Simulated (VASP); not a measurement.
Wanted: the native input for a VASP 6.6.1 run.

| Quantity | Value |
| --- | --- |
| Task | single point |
| Functional | PBE |
| Potentials or basis | VASP PAW PBE potentials, release 64 (Zr_sv, H) |
| Cutoff | 520 eV |
| k mesh | 8 × 8 × 6 |
| Occupations | fermi-dirac, width 0.05 eV |
| Spin | no spin polarisation |
| Further INCAR settings | ALGO = Normal; EDIFF = 1e-07; NBANDS = 21 |

The structure of ZrH lies in POSCAR:

```
ZrH
1.0
    3.2427916985      0.0000000000      0.0000000000
    0.0000000000      3.2427916985      0.0000000000
    0.0000000000      0.0000000000      4.9480000000
Zr H
2 2
Direct
    0.5000000000      0.0000000000      0.5000000000
    0.0000000000      0.5000000000      0.0000000000
    0.0000000000      0.0000000000      0.2500000000
    0.0000000000      0.0000000000      0.7500000000
```

These files were run (other wordings do the same):

INCAR

```
ALGO = Normal ; EDIFF = 1E-7
ENCUT = 520 ; GGA = PE
ISIF = 2 ; ISMEAR = -1
LASPH = T ; LCHARG = T
LELF = T ; LREAL = F
LVHAR = T ; LWAVE = F
NBANDS = 21 ; NELM = 80
PREC = Accurate ; SIGMA = 0.05
```

KPOINTS

```
k-points
0
Gamma
  8 8 6
```

Potentials or basis: VASP PAW PBE potentials, release 64 (Zr_sv, H).

The run is started by

```console
$ cat potpaw_PBE.64/Zr_sv/POTCAR potpaw_PBE.64/H/POTCAR > POTCAR
$ mpirun -np 1 vasp_std > vasp.out
```

Results of the run:

```json
{
 "Pressure": "1.0 GPa",
 "Band gap on the k mesh": "none (metal or under the smearing width)"
}
```

Run time: 49 s on 1 thread of Intel(R) Xeon(R) Platinum 8488C (Sapphire Rapids) (shared host), peak memory 0.19 GiB.
